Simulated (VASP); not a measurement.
**TaF3: relaxation of cell and atoms with vdW-DF2**

TaF3:

```
Ta F
1.0
     3.90120    0.00000    0.00000
     0.00000    3.90120    0.00000
     0.00000    0.00000    3.90120
Ta F
1 3
Direct
  0.00000 0.00000 0.00000
  0.00000 0.00000 0.50000
  0.00000 0.50000 0.00000
  0.50000 0.00000 0.00000
```

| Quantity | Value |
| --- | --- |
| Program | VASP 6.6.1 |
| Task | relaxation of cell and atoms |
| Functional | vdW-DF2 |
| Potentials or basis | VASP PAW PBE potentials, release 64 (Ta_pv, F) |
| Cutoff | 600 eV |
| k mesh | 7 × 7 × 7 |
| Occupations | fermi-dirac, width 0.05 eV |
| Spin | no spin polarisation |
| Further INCAR settings | ALGO = Normal; EDIFF = 1e-06; IBRION = 2; EDIFFG = -0.02; NSW = 60; ISIF = 3 |

```yaml
Relaxed_volume: 18.38 Å³/atom
Relaxed_cell: a = 4.190 Å, b = 4.190 Å, c = 4.190 Å, α = 90.00°, β = 90.00°, γ = 90.00°
Space_group_after_relaxing_to_0.05_Å: Pm-3m (No. 221)
Energy_gained_by_relaxing: 301.9 meV/atom
Ionic_steps: 4
Pressure_after_relaxing: -0.1 GPa
Band_gap_on_the_k_mesh: none (metal or under the smearing width)
```

The path:
```csv
step,energy change (eV),largest force (eV/Å),pressure (GPa),volume (Å³)
1,0.0000,0.0000,33.27,59.37
2,-0.3795,0.0000,-13.90,89.99
3,-1.2071,0.0000,-0.47,73.85
4,-1.2076,0.0000,-0.06,73.54
```

Final structure:
```
Ta F
1.0
     4.18958    0.00000    0.00000
     0.00000    4.18958    0.00000
     0.00000    0.00000    4.18958
Ta F
1 3
Cartesian
  0.0000 0.0000 0.0000
  0.0000 0.0000 2.0948
  0.0000 2.0948 0.0000
  2.0948 0.0000 0.0000
```

Levels at points of the mesh, in eV from the Fermi level:
```
           k point  band 14  band 15  band 16  band 17  band 18  band 19
(0.00, 0.00, 0.00)    -7.75    -7.75    -0.80    -0.80    -0.80    -0.45
```

Wall time 3.3 min on 1 thread of Intel(R) Xeon(R) Platinum 8488C (Sapphire Rapids), with other jobs on the host, peak memory 0.4 GiB.

Caveat: the volume moved by over 15 % at a fixed basis, so the end points are rough; the PAW data sets were made with another functional, which shifts forces and pressure a little; the volume moved by +24 % from the deposited cell, more than functionals usually miss. Zero-point motion and thermal expansion aren't in these numbers.
